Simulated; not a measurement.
# P2W: the effect of Hubbard term

P2W:

```
CELL_PARAMETERS angstrom
1.58245 -5.57995 0.00000
1.58245 5.57995 0.00000
0.00000 0.00000 4.97320
ATOMIC_POSITIONS crystal
W 0.09314 0.90686 0.50000
W 0.90686 0.09314 0.00000
P 0.29800 0.70200 0.30030
P 0.70200 0.29800 0.80030
P 0.42990 0.57010 0.61670
P 0.57010 0.42990 0.11670
```

Alike in all runs:

```yaml
Program: an electronic-structure code
Task: projected density of states
Functional: PBEsol
Potentials_or_basis: built-in PAW
Cutoff: "420 eV (not typed: the program's choice for these potentials)"
k_mesh: 9 × 9 × 6
Occupations: fermi-dirac, width 0.05 eV
Spin: no spin polarisation
Hubbard_projectors: ortho-atomic (the default)
Double_counting: fll (the default)
```

```tsv
Hubbard term	pressure (GPa)	largest force (eV/Å)
none	-2.1	0.19
W d U = 1 eV	-2.2	0.22
W d U = 2 eV	-2.2	0.26
W d U = 3 eV	-2.1	0.31
W d U = 4 eV	-1.9	0.37
W d U = 5 eV	-1.4	0.44
W d U = 6 eV	-0.8	0.52
W d U = 8 eV	?	?
```

**Question.** What does the run with Hubbard term W d U = 8 eV give?

**Answer.** Pressure 1.6 GPa; largest force 0.69 eV/Å.

Worked out: A parabola through the other rows of the pressure, of slope 0.945 GPa per eV there, extrapolates to 0.8 GPa, against the run's 1.6. A parabola through the other rows of the largest force, of slope 0.105 eV/Å per eV there, extrapolates to 0.71 eV/Å, against the run's 0.69.

Caveats: the PAW data sets come from PBE, with cores solved anew for the run's functional, which leaves a small shift of forces and pressure; the density of states is complete only up to the lowest level of the last band computed; U without spin polarisation on a metal has little footing (some runs); the U is typed as a test and isn't derived for this compound (some runs).

Run times: 8 timed runs behind this (inputs of 6 atoms) needed 60 to 71 s of wall time each (median 68 s), on 2 threads of Arm Neoverse V2. Launch command: `dft run input.yaml --threads 2 --pin off --max-ram 5632MiB --backend cpu --events-out ev --progress --plain --runs-dir out`. The hosts were shared, so the times are rough. The program was a development build.
